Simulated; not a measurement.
Wanted: the native input for a run.

```
Task                                : band structure
Functional                          : PBEsol
Potentials or basis                 : built-in PAW
Cutoff                              : 420 eV (not typed: the program's choice for these potentials)
k mesh                              : 10 × 10 × 6
Occupations                         : fermi-dirac, width 0.05 eV
Spin                                : spin-orbit coupling, no magnetisation
Path                                : [["G", "M", "K", "G", "A", "L", "H", "A"], ["L", "M"], ["K", "H"]]
Points for each segment of the path : 14
```

TiAu:

```
CELL_PARAMETERS angstrom
2.98648 0.00000 0.00000
-1.49324 2.58636 0.00000
0.00000 0.00000 4.55402
ATOMIC_POSITIONS crystal
Au 0.33333 0.66667 0.50000
Ti 0.00000 0.00000 0.00000
```

Measurements of this composition are mostly on another form, of space group No. 51.

The input as run:

input.yaml

```yaml
crystal:
  lattice:
    - [2.9864759274, 0.0, 0.0]
    - [-1.4932379637, 2.5863640209, 0.0]
    - [0.0, 0.0, 4.554018]
  atoms:
    - { symbol: Au, position: [0.3333333333, 0.6666666667, 0.5] }
    - { symbol: Ti, position: [0.0, 0.0, 0.0] }
hamiltonian:
  xc: pbesol
  pseudopotentials: { kind: paw_fr }
magnetization:
  noncollinear: true
  spin_orbit: true
kpoints:
  mp_grid: { grid: [10, 10, 6] }
  band_path:
    path:
      - [[0.0, 0.0, 0.0], [0.5, 0.0, 0.0], [0.3333333333, 0.3333333333, 0.0], [0.0, 0.0, 0.0], [0.0, 0.0, 0.5], [0.5, 0.0, 0.5], [0.3333333333, 0.3333333333, 0.5], [0.0, 0.0, 0.5]]
      - [[0.5, 0.0, 0.5], [0.5, 0.0, 0.0]]
      - [[0.3333333333, 0.3333333333, 0.0], [0.3333333333, 0.3333333333, 0.5]]
    npoints: 14
scf:
  occupations: { method: fermi_dirac, width: 0.05 }
  n_extra_bands: 6
output:
  forces: true
  stress: true
  eigenvalues: true
  fatbands: false
  write_density: true
  write_potential: true
  elf: true
  volumetric_format: npy
```

Potentials or basis: built-in PAW.

Launch:

```bash
$ dft run input.yaml --threads 2 --pin off --max-ram 5632MiB --backend cpu --events-out ev --progress --plain --runs-dir out
```

It gave:

```
Pressure               : -8.1 GPa
Band gap on the k mesh : none (metal or under the smearing width)
```

Caveat: the PAW data sets come from PBE, with cores solved anew for the run's functional, which leaves a small shift of forces and pressure.

Run time: 39 s on 2 threads of Arm Neoverse N1 (shared host), peak memory 0.53 GiB.
